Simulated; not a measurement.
# Strain response of ScAg2

All numbers below come from DFT PBE, scalar-relativistic, plane waves, PAW. Run with 420 eV cutoff, 10×10×4 k-mesh, Gaussian smearing of 0.10 eV, no spin polarisation.

Starting point, cell and atoms relaxed:

```yaml
crystal:
  lattice:
    - [3.56830, 0.00000, 0.00000]
    - [0.00000, 3.56830, 0.00000]
    - [0.00000, 0.00000, 8.96603]
  atoms:
    - { symbol: Sc, position: [0.00000, 0.00000, 0.00000] }
    - { symbol: Sc, position: [0.50000, 0.50000, 0.50000] }
    - { symbol: Ag, position: [0.50000, 0.50000, 0.16621] }
    - { symbol: Ag, position: [0.00000, 0.00000, 0.33379] }
    - { symbol: Ag, position: [0.00000, 0.00000, 0.66621] }
    - { symbol: Ag, position: [0.50000, 0.50000, 0.83379] }
```

Deformation: all cell vectors scaled alike, the atoms relaxed, all within the symmetry that the strain leaves. Energies are extrapolated to zero smearing. On this cell's mesh the reference holds a stress of up to 0.16 GPa.

| strain (%) | ΔE (meV/atom) | a (Å) | b (Å) | c (Å) |
| --- | --- | --- | --- | --- |
| -3.0 | 48.0 | 3.461 | 3.461 | 8.697 |
| -2.0 | 20.5 | 3.497 | 3.497 | 8.787 |
| -1.0 | 4.9 | 3.533 | 3.533 | 8.876 |
| +0.0 | 0.0 | 3.568 | 3.568 | 8.966 |
| +1.0 | 4.6 | 3.604 | 3.604 | 9.056 |
| +2.0 | 17.6 | 3.640 | 3.640 | 9.145 |
| +3.0 | 37.9 | 3.675 | 3.675 | 9.235 |

Question: What stiffness (1/V) d²E/dε² at zero strain does a cubic fit over all points give?

Answer: A cubic fit gives (1/V) d²E/dε² = 805 GPa at zero strain (nine times the bulk modulus at fixed shape).

Wall time of the runs with 6 atoms in the input, where recorded: PBE single point, 12 s; PBE relaxation (6 runs), 71 s to 1.8 min each. They ran on one thread (processor not recorded). Launch command of the longest: `dft run input.yaml --threads 1 --pin off --max-ram 1331MiB --backend cpu --events-out ev --progress --plain --runs-dir out`. Each time covers all that its run computed. The program was a development build.
